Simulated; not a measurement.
**Na3ClO (Pm-3m), two-dimensional strain map**

Theory: DFT PBEsol, scalar-relativistic, plane waves, PAW. Settings: plane waves to 420 eV, k-mesh 6×6×6 (Γ-centred), Gaussian smearing 0.05 eV. No spin polarisation. Energies are free energies at this smearing, counted from the undisturbed cell; pressure is positive in compression.

Zero of the scan (as given, not relaxed at this level; it stands at -0.5 GPa, and it needn't be the usual structure):

```yaml
crystal:
  lattice:
    - [4.49600, 0.00000, 0.00000]
    - [0.00000, 4.49600, 0.00000]
    - [0.00000, 0.00000, 4.49600]
  atoms:
    - { symbol: Na, position: [0.50000, 0.00000, 0.00000] }
    - { symbol: Na, position: [0.00000, 0.50000, 0.00000] }
    - { symbol: Na, position: [0.00000, 0.00000, 0.50000] }
    - { symbol: Cl, position: [0.50000, 0.50000, 0.50000] }
    - { symbol: O, position: [0.00000, 0.00000, 0.00000] }
```

The cell is strained by p along both x and y and by q along z, fractional coordinates fixed. Points are written (p, q).

Energy above the undisturbed cell in meV/atom (a dash: not computed):

| p \ q | -0.050 | -0.025 | 0.000 | 0.025 | 0.050 |
| --- | --- | --- | --- | --- | --- |
| -0.050 | 42.8 | 29.8 | 23.7 | 23.1 | 26.6 |
| -0.025 | 18.1 | 7.6 | 4.0 | 5.6 | 11.2 |
| 0.000 | 9.6 | 1.5 | 0.0 | 3.6 | 11.2 |
| 0.025 | 13.8 | 7.7 | 8.2 | 13.7 | 23.0 |
| 0.050 | 27.9 | 23.7 | 25.9 | 33.0 | 43.9 |

Pressure in GPa:

```csv
p \ q,-0.050,-0.025,0.000,0.025,0.050
-0.050,6.7,5.2,4.0,3.0,2.2
-0.025,3.8,2.5,1.4,0.6,-0.1
0.000,1.6,0.5,-0.5,-1.2,-1.8
0.025,0.0,-1.1,-1.9,-2.5,-3.0
0.050,-1.3,-2.2,-2.9,-3.5,-3.9
```

Gap on the k-mesh in eV:

| p \ q | -0.050 | -0.025 | 0.000 | 0.025 | 0.050 |
| --- | --- | --- | --- | --- | --- |
| -0.050 | 2.52 | 2.41 | 2.31 | 2.22 | 2.13 |
| -0.025 | 2.31 | 2.28 | 2.19 | 2.10 | 2.02 |
| 0.000 | 2.12 | 2.10 | 2.07 | 1.99 | 1.92 |
| 0.025 | 1.95 | 1.94 | 1.91 | 1.88 | 1.81 |
| 0.050 | 1.79 | 1.79 | 1.78 | 1.75 | 1.71 |

Timing: 25 of the runs behind this (PBEsol single point; inputs of 5 atoms) needed 1.6 to 4.1 s of wall time each (median 3.1 s), on one thread (processor not recorded). The program was a development build.
